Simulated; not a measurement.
# Cs2LiInCl6: relaxation and properties, part 3 of 3

This session takes Cs2LiInCl6 and sets out to relax cell and atoms, compute bands, density of states and charges, get the carriers' masses and compare with the cell as listed.

DFT PBE, scalar-relativistic, plane waves, PAW. Earlier steps stand in the parts before.

### Step 8. Eigenvalues a small step from each edge

input.yaml reads:

```yaml
crystal:
  lattice:
    - [0.0, 5.246774, 5.246774]
    - [5.246774, 0.0, 5.246774]
    - [5.246774, 5.246774, 0.0]
  atoms:
    - { symbol: Cs, position: [0.75, 0.75, 0.75] }
    - { symbol: Cs, position: [0.25, 0.25, 0.25] }
    - { symbol: Li, position: [0.5, 0.5, 0.5] }
    - { symbol: In, position: [0.0, 0.0, 0.0] }
    - { symbol: Cl, position: [0.755606, 0.244394, 0.244394] }
    - { symbol: Cl, position: [0.244394, 0.244394, 0.755606] }
    - { symbol: Cl, position: [0.244394, 0.755606, 0.755606] }
    - { symbol: Cl, position: [0.244394, 0.755606, 0.244394] }
    - { symbol: Cl, position: [0.755606, 0.244394, 0.755606] }
    - { symbol: Cl, position: [0.755606, 0.755606, 0.244394] }
basis:
  ecutwfc: 420
kpoints:
  mp_grid: { grid: [4, 4, 4] }
hamiltonian:
  xc: pbe
scf:
  occupations: { method: gaussian, width: 0.02 }
output:
  forces: false
  stress: false
  eigenvalues: true
  eigenstates:
    kpoints:
      - [0.0, 0.0, 0.0]
      - [0.0, 0.016701, 0.016701]
      - [0.0, -0.016701, -0.016701]
      - [0.016701, 0.0, 0.016701]
      - [-0.016701, 0.0, -0.016701]
      - [0.016701, 0.016701, 0.0]
      - [-0.016701, -0.016701, 0.0]
      - [0.011809391, 0.011809391, 0.023618781]
      - [-0.011809391, -0.011809391, -0.023618781]
      - [0.011809391, 0.023618781, 0.011809391]
      - [-0.011809391, -0.023618781, -0.011809391]
      - [0.023618781, 0.011809391, 0.011809391]
      - [-0.023618781, -0.011809391, -0.011809391]
      - [0.019284654, 0.019284654, 0.019284654]
      - [-0.019284654, -0.019284654, -0.019284654]
      - [0.0, 0.0, 0.0]
      - [0.0, 0.016701, 0.016701]
      - [0.0, -0.016701, -0.016701]
      - [0.016701, 0.0, 0.016701]
      - [-0.016701, 0.0, -0.016701]
      - [0.016701, 0.016701, 0.0]
      - [-0.016701, -0.016701, 0.0]
      - [0.011809391, 0.011809391, 0.023618781]
      - [-0.011809391, -0.011809391, -0.023618781]
      - [0.011809391, 0.023618781, 0.011809391]
      - [-0.011809391, -0.023618781, -0.011809391]
      - [0.023618781, 0.011809391, 0.011809391]
      - [-0.023618781, -0.011809391, -0.011809391]
      - [0.019284654, 0.019284654, 0.019284654]
      - [-0.019284654, -0.019284654, -0.019284654]
    e_range: [-4.248174, 4.248174]
checkpoint:
  read: start.run
  write: ck
  compress: false
  write_wavefunctions: false
  write_every: 100000
```

On the command line:

```
dft run input.yaml --threads 2 --pin off --max-ram 5120MiB --backend cpu --events-out ev --progress --plain --runs-dir out
```

What it wrote:

```text
Warning: checkpoint.read: basis.xc_grid differs: saved 2, current 1 (points along each axis for each point of the dense box; where the key is left out runs that use forces, runs that use the stress, dielectric runs by a finite field, finite-displacement phonons, runs of phonons.displacement_patterns under a GGA or a meta-GGA, phonons by method: dfpt, dielectric runs by the response, runs on support functions, runs on PAW files under a meta-GGA or a hybrid on one, runs at kind: all_electron or under a hybrid on a GGA, runs under a text's formulas of a gradient, and runs on PAW files that evaluate rPW86 or Becke's exchange or LYP's correlation can take a finer level, which can go by the root key accuracy; a number is taken as typed: the saved number, typed, holds this deck to the state's level, where the deck is accepted there); the SCF iterates at this deck's level from the saved density; a trajectory continued from that state goes on on another energy surface; basis.xc_grid: 2, typed and accepted, keeps it on the saved one
Warning: RAYON_NUM_THREADS=2 ignored (pool sized by the plan → 2); use --threads N
Engine: dft, x86_64-unknown-linux-gnu
Pseudopotentials: kind: paw
Pseudopotential: Cs, paw, valence charge 9, recommended cutoff 420 eV (normal), Cs.paw
Pseudopotential: Li, paw, valence charge 3, recommended cutoff 420 eV (normal), Li.paw
Pseudopotential: In, paw, valence charge 13, recommended cutoff 420 eV (normal), In.paw
Pseudopotential: Cl, paw, valence charge 7, recommended cutoff 420 eV (normal), Cl.paw
Functional definition: PBE
  parameter kappa = 0.804
  parameter beta = 0.06672455060314922
  exchange = pbe_x(kappa = kappa, mu = beta*pi^2/3)
  correlation = pbe_c(beta = beta)
Crystal: 10 atoms, lattice volume = 288.873 Å³
Basis set: ecut = 420 eV, 5673 PW (Γ)
Bands: 48, of which v1, the nominal top of the filled ones, is band 38 counted from 1 (37 counted from 0)
Symmetry: 48 space group operations
Space group: Fm-3m (ITA 225), of the structure as read, at distance tolerance 6.6e-5 Å
k-points: 8 of 64
Non-local potential: Cs, projectors of the file, l = 0: 3, l = 1: 2, l = 2: 2, l = 3: 2
Non-local potential: Li, projectors of the file, l = 0: 3, l = 1: 2, l = 2: 1
Non-local potential: In, projectors of the file, l = 0: 2, l = 1: 2, l = 2: 2, l = 3: 2
Non-local potential: Cl, projectors of the file, l = 0: 2, l = 1: 2, l = 2: 2
PAW form: soft (Blöchl's): semilocal exchange-correlation on the pseudo side does not see the compensation charge
PAW one-centre angular grid: Cs, 194 points (default); XC on 64 Gauss nodes
PAW one-centre angular grid: Li, 110 points (default); XC on 64 Gauss nodes
PAW one-centre angular grid: In, 590 points (default); XC on 64 Gauss nodes
PAW one-centre angular grid: Cl, 110 points (default); XC on 64 Gauss nodes
Initial density: read from a saved state, or passed on in memory by an earlier SCF of this step, an earlier step, the calling program or the single point that the run made first
Initial wavefunctions: pseudopotential atomic-orbital guess
Functional: x = pbe(κ = 0.804, μ = 0.2195149727645171), c = pbe(β = 0.06672455060314922)
iter 1 solved again at ethr=7.18e-8 eV; its pass at ethr=3.10e-3 eV (dr2=5.46e-5 eV) is discarded
SCF iter   1: F=—  HF=-23637.610002 eV  |F-HF|=—  |Δ(HF+E_count)|=         —  Δρ=1.39e-6  dr2=1.11e-8  ethr=7.18e-8  ⟨swp⟩=4.6  Hψ=3464  notcnv=0
eigensolver tolerance schedule: the retry pair's looser diagonalisation over-reported the residual by 4926.22 of it (diagonalisation noise at 0.13 of the residual, at the tolerance the schedule requests for it); recorded, not acted on — ethr = c·dr2/N_el stays at c = 1.0e-1
preconditioner: auto → Resta (q_TF=auto, 2.184 Å⁻¹)  ε∞=2.9  [insulator: Δε(μ)=2.748 eV  Ē_g=13.519 eV  σ=0.020 eV  W_gap=1.00  n_scr=58 (ndim 8)  ℏωp=18.8 eV  f_vac=0.022  D(μ)=0.00/eV (n_scr^D=0)  ε∞_Penn≈2.9]
SCF iter   2: F=-23637.610002 eV  HF=-23637.610002 eV  |F-HF|=8.77e-10  |Δ(HF+E_count)|=   1.00e-8  Δρ=7.92e-7  dr2=3.27e-9  ethr=1.46e-11  ⟨swp⟩=8.0  Hψ=1434  notcnv=0
SCF 1 converged in 2 iterations: F = -23637.610002 eV  dr2 = 3.27e-9
NSCF: frozen V_eff on 30 k-points
SCF converged after 2 iterations
Free energy (F): -23637.610002 eV
Harris-Foulkes:  -23637.610002 eV  (|F-HF|=8.77e-10)
Internal energy: -23637.610002 eV  (E = F + TS)
E sigma→0 (E₀):  -23637.610002 eV
Fermi energy:    3.640236 eV
--- Per-component energies (eV) ---
  E_band       = -385.613949
  E_kinetic    = 1516.948090
  E_local      = -3786.113269  (includes V_loc(G=0)·N_el)
  E_nonlocal   = 567.868175
  E_hartree    = 1379.999544
  E_xc         = -1217.205018
  E_vxc        = -1098.117281  (∫ρ·V_xc dr)
  E_paw        = -18270.027888  (= ΣΔE_a)
  E_vpaw       = -346.199793  (= ΣTr[D̂ρ^β])
  E_aug_tail   = 0.000575  (compensation charges beyond the density's cutoff)
  E_ewald      = -3829.080211
  E_smearing   = -0.000000  (= −TS)
  E_closure    = 0.000000  (closes the sum)
  Σ components = -23637.610002   (vs F -23637.610002, Δ=0.00e0)
--- Band table (eV; the first three rows and the last of 8) ---
  k-point 0: bands = ["-42.2246", "-16.4575", "-16.4390", "-11.3308", "-11.3308", "-11.0329", "-10.5804", "-10.5804", "-10.5804", "-10.5551", "-10.5551", "-10.5551", "-9.6326", "-9.6326", "-3.4735", "-3.4735", "-3.4735", "-3.3461", "-3.3461", "-3.3461", "-2.4940", "-0.2224", "-0.2224", "-0.2224", "1.0372", "1.0372", "1.0372", "1.6729", "1.6729", "1.6729", "1.7395", "1.7395", "1.9706", "1.9706", "1.9706", "2.2661", "2.2661", "2.2661", "5.0142", "8.3910", "8.3910", "8.3910", "8.4536", "8.7920", "8.7920", "9.8337", "9.8337", "9.8337"]
  k-point 1: bands = ["-42.2246", "-16.4542", "-16.4411", "-11.3409", "-11.3409", "-10.9965", "-10.6148", "-10.5804", "-10.5804", "-10.5801", "-10.5252", "-10.5252", "-9.6598", "-9.6598", "-3.4333", "-3.4333", "-3.3803", "-3.3398", "-3.3398", "-3.2892", "-2.3563", "-0.4100", "-0.0513", "-0.0513", "0.9163", "1.0700", "1.0700", "1.4886", "1.4886", "1.5366", "1.5366", "1.5476", "1.7478", "1.9563", "1.9563", "2.1404", "2.1404", "2.1755", "5.4100", "8.4612", "8.9714", "8.9883", "8.9883", "9.1833", "9.1833", "10.1549", "10.1936", "10.1936"]
  k-point 2: bands = ["-42.2246", "-16.4471", "-16.4470", "-11.3505", "-11.3505", "-10.9443", "-10.6899", "-10.5803", "-10.5803", "-10.5801", "-10.4941", "-10.4941", "-9.6885", "-9.6885", "-3.3636", "-3.3636", "-3.3628", "-3.3628", "-3.2583", "-3.2537", "-2.1950", "-0.6043", "0.2181", "0.2181", "0.8608", "1.0259", "1.0259", "1.0926", "1.2621", "1.2621", "1.3313", "1.3313", "1.8913", "1.9316", "1.9316", "2.0165", "2.0685", "2.0685", "5.7875", "8.4958", "9.6678", "9.7739", "9.7739", "9.8362", "9.8362", "9.9374", "10.4803", "10.4803"]
  k-point 7: bands = ["-42.2246", "-16.4466", "-16.4466", "-11.3744", "-11.3437", "-10.9126", "-10.5802", "-10.5801", "-10.5801", "-10.5700", "-10.5634", "-10.5634", "-9.7296", "-9.6676", "-3.3233", "-3.3233", "-3.3176", "-3.3137", "-3.2637", "-3.2608", "-2.0643", "-0.2216", "-0.0774", "-0.0774", "0.7831", "0.7831", "1.0733", "1.1557", "1.3470", "1.4503", "1.4503", "1.5737", "1.5737", "1.6031", "1.7417", "1.7969", "2.0231", "2.0231", "6.1809", "9.4910", "9.7964", "9.7964", "10.3438", "10.3438", "10.4438", "10.4438", "10.5431", "10.6091"]
```

Wall time 21 s (2 threads of AMD EPYC (Zen 3), shared host); peak memory 0.61 GiB.

The search puts the valence top at k = (0.000, 0.000, 0.000) and the conduction bottom at (0.000, 0.000, 0.000), 2.75 eV apart.

Curvature masses (electron masses; step 0.02 1/Å; n/a where the band is flat or the point is no extremum):

| carrier | band | x | y | z | [110] | [101] | [011] | [111] |
| --- | --- | --- | --- | --- | --- | --- | --- | --- |
| hole | 38 | n/a | n/a | n/a | 3.40 | 3.40 | 3.40 | 2.62 |
| hole | 37 | 1.05 | 1.05 | 1.05 | 1.46 | 1.46 | 1.46 | 1.30 |
| hole | 36 | 1.05 | 1.05 | 1.05 | 1.06 | 1.06 | 1.06 | 1.30 |
| electron | 39 | 0.50 | 0.50 | 0.50 | 0.50 | 0.50 | 0.50 | 0.50 |

Spin-orbit coupling is left out. With atoms this heavy it splits and remixes the bands at the edges, so these masses, of holes above all, would change.

### Step 9. The cell as listed, for comparison

input.yaml reads:

```yaml
crystal:
  lattice:
    - [0.0, 5.246774, 5.246774]
    - [5.246774, 0.0, 5.246774]
    - [5.246774, 5.246774, 0.0]
  atoms:
    - { symbol: Cs, position: [0.75, 0.75, 0.75] }
    - { symbol: Cs, position: [0.25, 0.25, 0.25] }
    - { symbol: Li, position: [0.5, 0.5, 0.5] }
    - { symbol: In, position: [0.0, 0.0, 0.0] }
    - { symbol: Cl, position: [0.755606, 0.244394, 0.244394] }
    - { symbol: Cl, position: [0.244394, 0.244394, 0.755606] }
    - { symbol: Cl, position: [0.244394, 0.755606, 0.755606] }
    - { symbol: Cl, position: [0.244394, 0.755606, 0.244394] }
    - { symbol: Cl, position: [0.755606, 0.244394, 0.755606] }
    - { symbol: Cl, position: [0.755606, 0.755606, 0.244394] }
basis:
  ecutwfc: 420
kpoints:
  mp_grid: { grid: [4, 4, 4] }
hamiltonian:
  xc: pbe
scf:
  occupations: { method: gaussian, width: 0.02 }
output:
  forces: true
  stress: true
  eigenvalues: true
  populations: true
```

On the command line:

```
dft run input.yaml --threads 2 --pin off --max-ram 5120MiB --backend cpu --events-out ev --progress --plain --runs-dir out
```

What it wrote, cut to the lines that bear on the results:

```text
[...]
SCF converged after 6 iterations
Free energy (F): -23637.609949 eV
[...]
E sigma→0 (E₀):  -23637.609949 eV
Fermi energy:    3.640267 eV
[...]
--- Forces (eV/Å), atoms counted from 1 ---
  atom   1  Cs     0.00000000     0.00000000     0.00000000
  atom   2  Cs    -0.00000000     0.00000000    -0.00000000
  atom   3  Li     0.00000000     0.00000000    -0.00000000
[...]
        0.000000      -0.000000      -0.007679
  P = ⅓ Tr σ = -0.0077 GPa (-0.077 kbar)
--- Band table (eV; the first three rows and the last of 8) ---
[...]
--- Löwdin populations: 10 sites ---
  site symbol       q [e]
     0     Cs      8.1885
     1     Cs      8.1885
     2     Li      2.3120
     3     In     12.2574
     4     Cl      7.4637
     5     Cl      7.4637
     6     Cl      7.4637
     7     Cl      7.4637
     8     Cl      7.4637
     9     Cl      7.4637
  spilling = 0.003572 (of n_electrons = 76.000000)
```

Run time: 9.6 s. Hardware: 2 threads of AMD EPYC (Zen 3), shared host; peak memory 0.64 GiB.

By site:

| atom | Löwdin electrons |
| --- | --- |
| Cs1 | 8.19 |
| Cs2 | 8.19 |
| Li3 | 2.31 |
| In4 | 12.26 |
| Cl5 | 7.46 |
| Cl6 | 7.46 |
| Cl7 | 7.46 |
| Cl8 | 7.46 |
| Cl9 | 7.46 |
| Cl10 | 7.46 |

The Löwdin counts miss 0.27 of the 76 electrons, which the atomic orbitals do not span, so they are no charges.

### Step 10. The same system, input altered

input.yaml, as its differences from that of step 9:

```diff
@@ -19,3 +19,3 @@
 kpoints:
-  mp_grid: { grid: [4, 4, 4] }
+  mp_grid: { grid: [0, 4, 4] }
 hamiltonian:
@@ -24,6 +24,6 @@
   occupations: { method: gaussian, width: 0.02 }
+  max_iter: 60
 output:
   forces: true
+  eigenvalues: true
   stress: true
-  eigenvalues: true
-  populations: true
```

On the command line:

```
dft run input.yaml --threads 2 --pin off --max-ram 5120MiB --backend cpu --events-out ev --progress --plain --runs-dir out
```

What it wrote:

```text
Error: invalid value for `kpoints.mp_grid.grid`: each dimension must be in 1..=255
```

It took 0.14 s on 2 threads of AMD EPYC (Zen 3), shared host; peak memory 0.087 GiB.

### Step 11. What went wrong

The run ended at the input check. It says: «invalid value for `kpoints.mp_grid.grid`: each dimension must be in 1..=255»

In the input, kpoints.mp_grid.grid is [0, 4, 4]. The k-point mesh is ill-defined.

What to do: set kpoints.mp_grid.grid to [4, 4, 4].

### Step 12. The listed cell with its atoms relaxed

input.yaml, as its differences from that of step 9:

```diff
@@ -28,2 +28,5 @@
   eigenvalues: true
-  populations: true
+relax:
+  adjacent_minimum: "off"
+  f_tol: 0.01
+  max_steps: 40
```

On the command line:

```
dft run input.yaml --threads 2 --pin off --max-ram 5120MiB --backend cpu --events-out ev --progress --plain --runs-dir out
```

What it wrote, cut to the lines that bear on the results:

```text
[...]
relax step   2: F+E_penalty+E_count = -23637.60994895 eV  Δ(F+E_penalty+E_count) = -4.547e-9 eV  max|allowed force component| = 3.736e-4 eV/Å  Δτ_max = 0.0000 Å  (2 SCF iters, accepted)
SCF converged after 2 iterations
Free energy (F): -23637.609949 eV
[...]
E sigma→0 (E₀):  -23637.609949 eV
Fermi energy:    3.640269 eV
[...]
--- Forces (eV/Å), atoms counted from 1 ---
[...]
    - { symbol: Cs, position: [0.25, 0.25, 0.25] }
    - { symbol: Li, position: [0.5, 0.5, 0.5] }
    - { symbol: In, position: [0.0, 0.0, 0.0] }
    - { symbol: Cl, position: [0.755606, 0.244394, 0.244394] }
    - { symbol: Cl, position: [0.24439400000000003, 0.24439400000000003, 0.755606] }
    - { symbol: Cl, position: [0.244394, 0.755606, 0.755606] }
    - { symbol: Cl, position: [0.244394, 0.755606, 0.244394] }
    - { symbol: Cl, position: [0.755606, 0.244394, 0.755606] }
    - { symbol: Cl, position: [0.755606, 0.755606, 0.244394] }
```

Run time: 15 s. Hardware: 2 threads of AMD EPYC (Zen 3), shared host; peak memory 0.65 GiB.

### Step 13. What came out

The summary covers parts 1 to 3. Changes of volume or cell count from the first structure of part 1.

| quantity | value |
| --- | --- |
| relaxed cell (conventional) | a = 10.494 Å, b = 10.494 Å, c = 10.494 Å, α = 90.00°, β = 90.00°, γ = 90.00° |
| space group (0.01 Å) | Fm-3m (No. 225) |
| volume | 28.89 Å³/atom |
| formation energy (elements from runs with the same settings, not shown) | -1.69 eV/atom |
| gap | 2.75 eV, direct on the path |
| Bader charges | Cs +0.87, Li +0.92, In +1.63, Cl -0.71 e |
| gap over the zone | 2.75 eV, direct |
| valence top, conduction bottom (fractional k) | (0.000, 0.000, 0.000), (0.000, 0.000, 0.000) |
| hole masses | 1.05 to 3.40 m0 along the directions sampled, bands without a fitted extremum left out |
| electron masses | 0.50 to 0.50 m0 along the directions sampled |
| listed cell | 0.0 meV/atom above the relaxed cell, 0.0 GPa, gap 2.75 eV |
| listed cell, atoms relaxed | 0.0 meV/atom above the relaxed cell, 0.0 GPa, gap 2.75 eV |
| step 5, run with hubbard.sites [{species: Cs, l: f, u_eff: 30.0}] (against step 4) | refused |
| step 10, run with mp_grid.grid [0, 4, 4] (against step 9) | refused |

What this shows: The volume hardly moved (+0.0 %). It has a gap of 2.75 eV, with the valence top at Γ and the conduction bottom at Γ on the path. Of the projected weight, the top eV of the valence band is Cl 3p (99 %), and the lowest eV of the conduction band In 5s (51 %) and Cl 3p (38 %). Bader charges of up to 1.6 e point to polar bonding. The curvatures give 0.50 m0 for electrons and 1.05 to 3.40 m0 for holes. These cover the sampled directions only, and leave out those where a band is flat or has no extremum. The listed cell costs 0.0 meV/atom and carries a pressure of 0.0 GPa at this level.
